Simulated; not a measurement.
# One structure, 3 elements: TiFe, TiRu, TiOs

Plane-wave DFT with scalar-relativistic PAW potentials, cutoff 500 eV, Γ-centred meshes chosen by cell and gap, Gaussian smearing with energies taken to zero width. Every cell was relaxed (cell and atoms) in a run of its own, within the symmetry of its start. Functional: r2SCAN.

All members share space group Pm-3m and the same sites; only the element on one set of sites changes (Fe, Ru, Os). Members needn't be the stable form of their composition. Energies over the elements, where given, are against the elements' standard states in the same functional (H₂, N₂, O₂ and halogens uncorrected, Hg as a solid). The first member:

Space group Pm-3m (No. 221). a = 2.938 Å, b = 2.938 Å, c = 2.938 Å, α = 90.00°, β = 90.00°, γ = 90.00°
```tsv
atom	site	symmetry	x	y	z
Ti	1b	m-3m	0.5000	0.5000	0.5000
Fe	1a	m-3m	0.0000	0.0000	0.0000
```

Question: How do size, gap and binding change down the group?

Answer:
| compound | V (Å³/atom) | a (Å) | energy over elements (eV/atom) |
| --- | --- | --- | --- |
| TiFe | 12.68 | 2.938 | -0.237 |
| TiRu | 14.41 | 3.066 | -0.846 |
| TiOs | 14.62 | 3.081 | -0.814 |

Over the series the volume grows at each step down the group; all are metallic on the mesh; binding against the elements is strongest for Ru. Os is hardly larger than Ru here (14.62 against 14.41 Å³/atom), as one expects from the lanthanide contraction and relativistic shrinking of 6s.

Spin-orbit coupling is left out, which matters for the bands of heavy elements. Spin polarisation was left out, and a magnetic state may lie lower.

Run times: 7 timed runs behind this needed 15 to 64 s of wall time each (median 31 s), on 1 to 4 threads of Arm Neoverse N1 or Arm Neoverse V1 (where recorded). Launch command of the longest: `dft run input.yaml --threads 2 --pin off --max-ram 5120MiB --backend cpu --events-out ev --progress --plain --runs-dir out`. Some hosts were shared, so the times are rough. The program was a development build.
